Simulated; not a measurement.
**wurtzite-structured MgTe**

**What was measured.** A cell as deposited of hexagonal MgTe (space group P6_3mc), temperature not stated, from the Crystallography Open Database (1963), has a, c = 4.520, 7.330 Å and 32.42 Å³/atom.

Method: PBE, scalar-relativistic; no spin polarisation; PAW, 420 eV, Γ-centred 8×8×6 mesh, 0.05 eV Gaussian smearing; PAW files: the program's generated set soft_2.

```cif
data_structure
_symmetry_space_group_name_H-M 'P 1'
_symmetry_Int_Tables_number 1
_cell_length_a 4.6081
_cell_length_b 4.6081
_cell_length_c 7.5010
_cell_angle_alpha 90.000
_cell_angle_beta 90.000
_cell_angle_gamma 120.000
_cell_volume 137.94
loop_
_atom_site_label
_atom_site_type_symbol
_atom_site_fract_x
_atom_site_fract_y
_atom_site_fract_z
_atom_site_occupancy
Mg1 Mg 0.66667 0.33333 0.00080 1
Mg2 Mg 0.33333 0.66667 0.50080 1
Te1 Te 0.66667 0.33333 0.62440 1
Te2 Te 0.33333 0.66667 0.12440 1
```

The start was a prototype's sites filled with these elements; the Crystallography Open Database holds the compound in this structure.

The geometry was relaxed with PBE and stays fixed; the gap of the first row includes a band path, the others are on their meshes. A negative pressure means that the level wants a smaller cell.

```
level  k-mesh  gap (eV)  P (GPa)  rough cost (core-min)
  PBE   8×8×6      2.37      0.0                      –
HSE06   4×4×2      3.22     -0.7                    0.8
```

Task: One more run on this cell gave a gap of 2.13 eV, a pressure of -2.2 GPa. Which level was it?
A. LDA (8×8×6)
B. PBEsol (8×8×6)
C. PBE with spin–orbit coupling (8×8×6)
D. r²SCAN (8×8×6, 500 eV)

Result: A.

Task: One more run on this cell gave a gap of 3.06 eV, a pressure of -0.7 GPa. Which level was it?
A. PBEsol (8×8×6)
B. PBE with spin–orbit coupling (8×8×6)
C. LDA (8×8×6)
D. r²SCAN (8×8×6, 500 eV)

Result: D.

The levels offered and not asked for:
```
                       level  k-mesh  gap (eV)  P (GPa)  rough cost (core-min)
                      PBEsol   8×8×6      2.25     -1.1                    0.3
PBE with spin–orbit coupling   8×8×6      2.11      0.0                    2.2
```

**Why the levels differ.**

To first order a pressure P at this geometry moves the equilibrium volume by ΔV/V ≈ P/B0, with B0 = 34 GPa from PBE's equation of state: r²SCAN −0.71/33.9 = −2.1 %, about 33.8 Å³/atom; PBEsol −1.10/33.9 = −3.2 %, about 33.4 Å³/atom; LDA −2.21/33.9 = −6.5 %, about 32.2 Å³/atom; HSE06 −0.70/33.9 = −2.1 %, about 33.8 Å³/atom (from 34.48). These are estimates, not relaxations, and those over 6 % overshoot where the cell shrinks, since it stiffens.

The database's cell has 32.42 Å³/atom; among these estimates LDA comes closest.

The pressures rise from LDA over PBEsol to PBE. The gradient terms favour an uneven density and so weaken the binding; PBEsol's are smaller than PBE's, and LDA has none.

Spin–orbit coupling narrows the gap on the mesh by 0.26 eV: it mixes and splits the levels near the band edges, and the outer parts move into the gap.

HSE06 widens the gap from 2.37 to 3.22 eV (meshes differ): its quarter of short-range exact exchange removes part of the self-interaction that holds occupied states too high in PBE.

**Against experiment.** PBE gives 4.608, 7.501 Å and 34.48 Å³/atom, +6.4 % in volume (+2.1 % in length) from the database's cell. PBE usually overestimates volumes, but by less than this. The static lattice also lacks zero-point motion and thermal expansion, roughly 1.1 to 2.7 % in volume at 300 K (room temperature assumed) by Grüneisen's rule, γ·3k_BT/(B0·V0) with γ of 1 to 2.5, so its own overestimate is larger than the figure. The database's entry may also be off.

Semilocal functionals underestimate band gaps, commonly by a third or more.

The hybrid's mesh is coarser. The hybrid's pressure is less tightly converged. Pressures are a third of the stress tensor's trace; costs are rough, on shared cores (Arm Neoverse V2).
